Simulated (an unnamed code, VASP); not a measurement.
**BAs: VASP beside the unnamed code**

One calculation is typed for both programs; each brings its own data sets. How far apart do they land? The cell is taken from a series of runs on this material, whose earlier steps may have relaxed, scaled, displaced or heated it; both programs get it as it stands.

Main program and level: unnamed code; plane waves, with VASP 6.6.1 beside it; PBEsol.

**1. Set-up**

Symmetry: F-43m, No. 216, cubic system. Conventional cell: a = 4.777 Å, b = 4.777 Å, c = 4.777 Å, α = 90.00°, β = 90.00°, γ = 90.00°. As has 4 B at 2.07 Å nearest. B has 4 As at 2.07 Å nearest. Farther neighbours are not listed.

**2. VASP: dielectric response, PBEsol, pair 1**

The response to a field tests empty states and converges slowly with the mesh.

Lines of VASP's logs that name or quote its potential files are left out.

Input file INCAR:

```
SYSTEM = BAs
PREC = Accurate
ENCUT = 420
EDIFF = 1E-08
NELM = 120
ISMEAR = 0
SIGMA = 0.01
LREAL = .FALSE.
ALGO = Normal
GGA = PS
NBANDS = 10
LORBIT = 11
LWAVE = .FALSE.
LCHARG = .FALSE.
ISIF = 2
LEPSILON = .TRUE.
LASPH = .TRUE.
GGA_COMPAT = .FALSE.
EFERMI = MIDGAP
KPAR = 2
```

Input file POSCAR:

```
BAs
1.0
    0.0000000000      2.3885000000      2.3885000000
    2.3885000000      0.0000000000      2.3885000000
    2.3885000000      2.3885000000      0.0000000000
As B
1 1
Direct
    0.7500000000      0.7500000000      0.7500000000
    0.0000000000      0.0000000000      0.0000000000
```

Input file KPOINTS:

```
Automatic mesh
0
Gamma
8 8 8
0 0 0
```

Potentials, in the order of the species: As and B (PBE family, release 64).

Run with:

```sh
> mpirun -np 2 vasp_std
```

Numbers of over 12 decimals in the logs are rounded to 6 here.

The program printed:

```text
[banner, memory and clock lines left out]
running    2 mpi-ranks, on    1 nodes
 distrk:  each k-point on    1 cores,    2 groups
 distr:  one band on    1 cores,    1 groups

 POSCAR found type information on POSCAR AsB
 POSCAR found :  2 types and       2 ions
|                                                                             |
|               ----> ADVICE to this user running VASP <----                  |
|                                                                             |
|     You enforced a specific xc type in the INCAR file but a different       |
|     [... a line on the potential file left out ...]
|     I HOPE YOU KNOW WHAT YOU ARE DOING!                                     |
|                                                                             |

 LDA part: xc-table for (Slater+PW92), standard interpolation
 POSCAR, INCAR and KPOINTS ok, starting setup
 FFT: planning ... GRIDC
 FFT: planning ... GRID_SOFT
 FFT: planning ... GRID
 WAVECAR not read
 entering main loop
       N       E                     dE             d eps       ncg     rms          rms(c)
DAV:   1     0.780122975053E+01    0.78012E+01   -0.34367E+03   580   0.599E+02
DAV:   2    -0.123039498521E+02   -0.20105E+02   -0.19522E+02   780   0.964E+01
DAV:   3    -0.128080691558E+02   -0.50412E+00   -0.50356E+00   696   0.152E+01
DAV:   4    -0.128092154939E+02   -0.11463E-02   -0.11462E-02   706   0.837E-01
DAV:   5    -0.128092173761E+02   -0.18822E-05   -0.18822E-05   714   0.338E-02    0.483E+00
DAV:   6    -0.122786748352E+02    0.53054E+00   -0.13968E+00   618   0.508E+00    0.240E+00
DAV:   7    -0.122098839430E+02    0.68791E-01   -0.18556E-01   692   0.222E+00    0.923E-01
DAV:   8    -0.122007092837E+02    0.91747E-02   -0.19248E-02   640   0.790E-01    0.943E-02
DAV:   9    -0.122008427823E+02   -0.13350E-03   -0.63420E-04   658   0.163E-01    0.513E-02
DAV:  10    -0.122009007857E+02   -0.58003E-04   -0.97168E-05   638   0.602E-02    0.107E-02
DAV:  11    -0.122009033175E+02   -0.25318E-05   -0.19111E-06   720   0.109E-02    0.991E-03
DAV:  12    -0.122009031289E+02    0.18859E-06   -0.11049E-06   634   0.550E-03    0.276E-03
DAV:  13    -0.122009031660E+02   -0.37012E-07   -0.35653E-08   700   0.139E-03    0.125E-03
DAV:  14    -0.122009032244E+02   -0.58418E-07   -0.78780E-09   402   0.485E-04    0.103E-04
DAV:  15    -0.122009032245E+02   -0.12415E-09   -0.35197E-10   348   0.160E-04
   1 F= -.12200903E+02 E0= -.12200903E+02  d E =0.000000E+00
 Linear response reoptimize wavefunctions to high precision
DAV:   1    -0.122009032212E+02    0.32711E-08   -0.25281E-11   376   0.353E-05
DAV:   2    -0.122009032212E+02   -0.14211E-11    0.45102E-13   350   0.717E-06
 Linear response G [H, r] |phi>, progress :
  Direction:   1
       N       E                     dE             d eps       ncg     rms
RMM:   1    -0.497219014009E+02   -0.49722E+02   -0.73269E+01  1452   0.459E+01
RMM:   2    -0.372859368702E+02    0.12436E+02   -0.28038E+00   965   0.108E+01
RMM:   3    -0.372975565402E+02   -0.11620E-01   -0.21219E-03  1004   0.850E-01
RMM:   4    -0.372993077058E+02   -0.17512E-02    0.16945E-03  1027   0.918E-02
RMM:   5    -0.372994838097E+02   -0.17610E-03    0.16361E-04  1017   0.108E-02
RMM:   6    -0.372995011404E+02   -0.17331E-04   -0.58897E-06  1017   0.197E-03
RMM:   7    -0.372995028773E+02   -0.17369E-05   -0.23061E-05   903   0.792E-04
RMM:   8    -0.372995030823E+02   -0.20498E-06   -0.25349E-05   832   0.657E-04
RMM:   9    -0.372995030711E+02    0.11214E-07   -0.25479E-05   758   0.644E-04
RMM:  10    -0.372995030238E+02    0.47314E-07   -0.26151E-05   695   0.644E-04
RMM:  11    -0.372995026886E+02    0.33516E-06   -0.42177E-05   623   0.644E-04
 Linear response G [H, r] |phi>, progress :
  Direction:   2
       N       E                     dE             d eps       ncg     rms
RMM:   1    -0.483987185747E+02   -0.48399E+02   -0.95735E+01  1440   0.437E+01
RMM:   2    -0.384216000247E+02    0.99771E+01   -0.18037E+00   954   0.933E+00
RMM:   3    -0.384439574829E+02   -0.22357E-01    0.70870E-03  1005   0.685E-01
RMM:   4    -0.384458237339E+02   -0.18663E-02    0.17479E-03  1018   0.737E-02
RMM:   5    -0.384459967823E+02   -0.17305E-03    0.18611E-04  1028   0.875E-03
RMM:   6    -0.384460137362E+02   -0.16954E-04    0.19301E-05  1011   0.161E-03
RMM:   7    -0.384460154546E+02   -0.17184E-05    0.23736E-06   894   0.642E-04
RMM:   8    -0.384460156869E+02   -0.23227E-06    0.53773E-08   833   0.530E-04
RMM:   9    -0.384460156875E+02   -0.63132E-09    0.89309E-07   786   0.518E-04
RMM:  10    -0.384460156892E+02   -0.17025E-08    0.50626E-06   712   0.518E-04
RMM:  11    -0.384460156941E+02   -0.48337E-08    0.21102E-05   639   0.518E-04
 Linear response G [H, r] |phi>, progress :
  Direction:   3
       N       E                     dE             d eps       ncg     rms
RMM:   1    -0.246274912773E+02   -0.24627E+02    0.12733E+02  1362   0.426E+01
RMM:   2    -0.222991021005E+02    0.23284E+01   -0.24622E+00   946   0.967E+00
RMM:   3    -0.222890964519E+02    0.10006E-01   -0.33255E-02   987   0.885E-01
RMM:   4    -0.222886569246E+02    0.43953E-03   -0.34667E-04  1028   0.974E-02
RMM:   5    -0.222886502118E+02    0.67128E-05   -0.10088E-05  1016   0.122E-02
RMM:   6    -0.222886498697E+02    0.34205E-06   -0.30689E-07   987   0.180E-03
RMM:   7    -0.222886498326E+02    0.37144E-07    0.83285E-08   894   0.501E-04
RMM:   8    -0.222886498203E+02    0.12347E-07    0.11078E-06   794   0.331E-04
RMM:   9    -0.222886498204E+02   -0.16126E-09    0.39236E-07   722   0.315E-04
RMM:  10    -0.222886498116E+02    0.87716E-08    0.73883E-07   640   0.316E-04
RMM:  11    -0.222886497948E+02    0.16798E-07    0.20361E-06   578   0.316E-04
 Linear response to external field (no local field effect), progress :
  Direction:   1
       N       E                     dE             d eps       ncg     rms          rms(c)
RMM:   1    -0.891413683470E+00   -0.89141E+00   -0.41946E+00  1308   0.336E+00
RMM:   2    -0.912000368665E+00   -0.20587E-01   -0.94957E-03   958   0.446E-01
RMM:   3    -0.912035575623E+00   -0.35207E-04   -0.49470E-05   987   0.285E-02
RMM:   4    -0.912035952816E+00   -0.37719E-06   -0.32068E-07  1000   0.239E-03
RMM:   5    -0.912035958440E+00   -0.56248E-08   -0.12571E-08   909   0.245E-04
 change of polarisation eV/A/(eV/A) component  1 :     1.824     1.021     0.215
 dielectric tensor                  component  1 :    13.112     6.781     1.428
 Linear response to external field (no local field effect), progress :
  Direction:   2
       N       E                     dE             d eps       ncg     rms          rms(c)
RMM:   1    -0.898798310351E+00   -0.89880E+00   -0.41936E+00  1298   0.340E+00
RMM:   2    -0.920135795881E+00   -0.21337E-01   -0.96848E-03   950   0.453E-01
RMM:   3    -0.920170596344E+00   -0.34800E-04   -0.50535E-05   983   0.285E-02
RMM:   4    -0.920171009930E+00   -0.41359E-06   -0.32767E-07  1002   0.241E-03
RMM:   5    -0.920171015368E+00   -0.54386E-08    0.65242E-09   909   0.237E-04
 change of polarisation eV/A/(eV/A) component  2 :     1.021     1.840    -0.252
 dielectric tensor                  component  2 :     6.782    13.220    -1.674
 Linear response to external field (no local field effect), progress :
  Direction:   3
       N       E                     dE             d eps       ncg     rms          rms(c)
RMM:   1    -0.350915523285E+00   -0.35092E+00   -0.15792E+00  1256   0.228E+00
RMM:   2    -0.359308495876E+00   -0.83930E-02   -0.35468E-03   944   0.298E-01
RMM:   3    -0.359333427868E+00   -0.24932E-04   -0.21165E-05   968   0.200E-02
RMM:   4    -0.359333597772E+00   -0.16990E-06   -0.19323E-07   980   0.171E-03
RMM:   5    -0.359333597687E+00    0.85205E-10   -0.54252E-09   861   0.177E-04
 change of polarisation eV/A/(eV/A) component  3 :     0.215    -0.252     0.719
 dielectric tensor                  component  3 :     1.426    -1.674     5.772
 Linear response to external field, progress :
  Direction:   1
       N       E                     dE             d eps       ncg     rms          rms(c)
RMM:   1    -0.713663135222E+00   -0.71366E+00   -0.33220E+00  4233   0.301E+00
RMM:   2    -0.730480743133E+00   -0.16818E-01   -0.76544E-03  3115   0.400E-01    0.128E+00
RMM:   3    -0.718274325411E+00    0.12206E-01   -0.64413E-03  3186   0.466E-01    0.741E-01
RMM:   4    -0.746896625789E+00   -0.28622E-01   -0.87562E-03  3139   0.566E-01    0.798E-02
RMM:   5    -0.751393061082E+00   -0.44964E-02   -0.15100E-04  3220   0.792E-02    0.102E-02
RMM:   6    -0.751546748122E+00   -0.15369E-03   -0.14238E-06  3312   0.867E-03    0.527E-03
RMM:   7    -0.751661540103E+00   -0.11479E-03   -0.62367E-07  3251   0.624E-03    0.361E-04
RMM:   8    -0.751670212597E+00   -0.86725E-05   -0.22189E-08  3414   0.418E-04    0.127E-04
RMM:   9    -0.751668373409E+00    0.18392E-05   -0.10559E-08  2972   0.197E-04    0.310E-05
RMM:  10    -0.751668833015E+00   -0.45961E-06   -0.41332E-09  2374   0.603E-05    0.299E-06
 change of polarisation eV/A/(eV/A) component  1 :     1.404     0.448     0.241
 dielectric tensor                  component  1 :    10.319     2.975     1.598
 Linear response to external field, progress :
  Direction:   2
       N       E                     dE             d eps       ncg     rms          rms(c)
RMM:   1    -0.713673368809E+00   -0.71367E+00   -0.33221E+00  4234   0.301E+00
RMM:   2    -0.730482661234E+00   -0.16809E-01   -0.74931E-03  3117   0.399E-01    0.128E+00
RMM:   3    -0.718274553307E+00    0.12208E-01   -0.63982E-03  3182   0.466E-01    0.741E-01
RMM:   4    -0.746899757802E+00   -0.28625E-01   -0.87159E-03  3137   0.565E-01    0.798E-02
RMM:   5    -0.751392172718E+00   -0.44924E-02   -0.15189E-04  3220   0.792E-02    0.102E-02
RMM:   6    -0.751546514353E+00   -0.15434E-03   -0.15069E-06  3302   0.866E-03    0.529E-03
RMM:   7    -0.751661431685E+00   -0.11492E-03   -0.60473E-07  3249   0.625E-03    0.361E-04
RMM:   8    -0.751670116253E+00   -0.86846E-05    0.21931E-08  3415   0.421E-04    0.127E-04
RMM:   9    -0.751668282283E+00    0.18340E-05    0.29288E-08  2964   0.201E-04    0.318E-05
RMM:  10    -0.751668760074E+00   -0.47779E-06    0.35805E-08  2304   0.594E-05    0.399E-06
 change of polarisation eV/A/(eV/A) component  2 :     0.435     1.404     0.212
 dielectric tensor                  component  2 :     2.886    10.319     1.406
 Linear response to external field, progress :
  Direction:   3
       N       E                     dE             d eps       ncg     rms          rms(c)
RMM:   1    -0.714068929382E+00   -0.71407E+00   -0.33261E+00  4233   0.301E+00
RMM:   2    -0.730480663405E+00   -0.16412E-01   -0.75651E-03  3115   0.398E-01    0.128E+00
RMM:   3    -0.718273693690E+00    0.12207E-01   -0.64504E-03  3186   0.467E-01    0.741E-01
RMM:   4    -0.746895442247E+00   -0.28622E-01   -0.87637E-03  3140   0.566E-01    0.798E-02
RMM:   5    -0.751393373799E+00   -0.44979E-02   -0.15098E-04  3220   0.792E-02    0.102E-02
RMM:   6    -0.751546804384E+00   -0.15343E-03   -0.14147E-06  3311   0.867E-03    0.526E-03
RMM:   7    -0.751661627649E+00   -0.11482E-03   -0.61918E-07  3246   0.623E-03    0.361E-04
RMM:   8    -0.751670269227E+00   -0.86416E-05   -0.23783E-08  3427   0.417E-04    0.127E-04
RMM:   9    -0.751668443019E+00    0.18262E-05   -0.19607E-08  2974   0.198E-04    0.311E-05
RMM:  10    -0.751668901229E+00   -0.45821E-06   -0.29666E-08  2339   0.597E-05    0.325E-06
 change of polarisation eV/A/(eV/A) component  3 :     0.336     0.352     1.404
 dielectric tensor                  component  3 :     2.234     2.340    10.319
 Born effective charges drift removed
```

OUTCAR, selected parts (step 2):

```text
ion  position               nearest neighbor table
   1  0.750  0.750  0.750-   2 2.07   2 2.07   2 2.07   2 2.07
   2  0.000  0.000  0.000-   1 2.07   1 2.07   1 2.07   1 2.07

  LATTYP: Found a face centered cubic cell.
 ALAT       =     4.7770000000

 Subroutine GETGRP returns: Found 24 space group operations
 (whereof 24 operations were pure point group operations)

The static configuration has the point symmetry T_d .

 Found     29 irreducible k-points:

   k-points           NKPTS =     29   k-points in BZ     NKDIM =     29   number of bands    NBANDS=     10

   dimension x,y,z NGX =    24 NGY =   24 NGZ =   24
   dimension x,y,z NGXF=    48 NGYF=   48 NGZF=   48

   ENCUT  =  420.0 eV  30.87 Ry    5.56 a.u.   5.64  5.64  5.64*2*pi/ulx,y,z

   NELECT =       8.0000    total number of electrons

 k-points in reciprocal lattice and weights: Automatic mesh
   0.00000000  0.00000000  0.00000000       0.002
   0.12500000  0.00000000  0.00000000       0.016
   0.25000000  0.00000000  0.00000000       0.016
   0.37500000  0.00000000  0.00000000       0.016
   0.50000000  0.00000000  0.00000000       0.008
   0.12500000  0.12500000  0.00000000       0.012
   0.25000000  0.12500000  0.00000000       0.047
   0.37500000  0.12500000  0.00000000       0.047
   0.50000000  0.12500000  0.00000000       0.047
[...]
-0.37500000  0.50000000  0.12500000       0.023
  -0.25000000  0.50000000  0.25000000       0.012

 average (electrostatic) potential at core
       1 -48.5783       2 -26.9114

  Total        0.0118008      0.0118008      0.0118008     -0.0000000     -0.0000000      0.0000000
  in kB        0.6937690      0.6937690      0.6937690     -0.0000000     -0.0000000      0.0000000
  external PRESSURE =       0.6937690 kB  Pullay stress =       0.0000000 kB

  energy-cutoff  :      420.00
  volume of cell :       27.25
      direct lattice vectors                 reciprocal lattice vectors
     0.000000000  2.388500000  2.388500000    -0.209336404  0.209336404  0.209336404
     2.388500000  0.000000000  2.388500000     0.209336404 -0.209336404  0.209336404
     2.388500000  2.388500000  0.000000000     0.209336404  0.209336404 -0.209336404

 POSITION                                       TOTAL-FORCE (eV/Angst)
 -----------------------------------------------------------------------------------
      3.58275      3.58275      3.58275        -0.000000     -0.000000     -0.000000
      0.00000      0.00000      0.00000         0.000000      0.000000      0.000000
 -----------------------------------------------------------------------------------
    total drift:                               -0.000000     -0.000000     -0.000000

 MACROSCOPIC STATIC DIELECTRIC TENSOR (including local field effects in DFT)
 ------------------------------------------------------
          10.319185    -0.000000     0.000000
           0.000000    10.319185     0.000000
           0.000000    -0.000000    10.319185
 ------------------------------------------------------

 PIEZOELECTRIC TENSOR (including local field effects)  for field in x, y, z        (C/m^2)
          XX          YY          ZZ          XY          YZ          ZX
  --------------------------------------------------------------------------------
  x     0.00000     0.00000    -0.00000     0.00000    -0.07777     0.00000
  y     0.00000     0.00000    -0.00000     0.00000     0.00000    -0.07777
  z    -0.00000    -0.00000     0.00000    -0.07777     0.00000     0.00000

 BORN EFFECTIVE CHARGES (including local field effects) (in |e|, cummulative output)
 ---------------------------------------------------------------------------------
 ion    1
    1     0.49776     0.00000    -0.00000
    2    -0.00000     0.49776     0.00000
    3     0.00000     0.00000     0.49776
 ion    2
    1    -0.49776    -0.00000     0.00000
    2     0.00000    -0.49776    -0.00000
    3     0.00000     0.00000    -0.49776
```

[end of part 1 of 2]

[Lines on the potential files, build, host, timing and source positions are cut from VASP's logs without a mark.]

[Logs are printed without paths, hosts, clocks, repeated set-up lines and the standing remarks that a program may print on its own settings, such as how far it seeks lower states.]

[Hosts, paths, dates, database ids (printed as entryN), source tags and the programs' standing remarks are cut or masked in the printed files.]

[VASP runs that did not converge can be left out without a line of their own.]
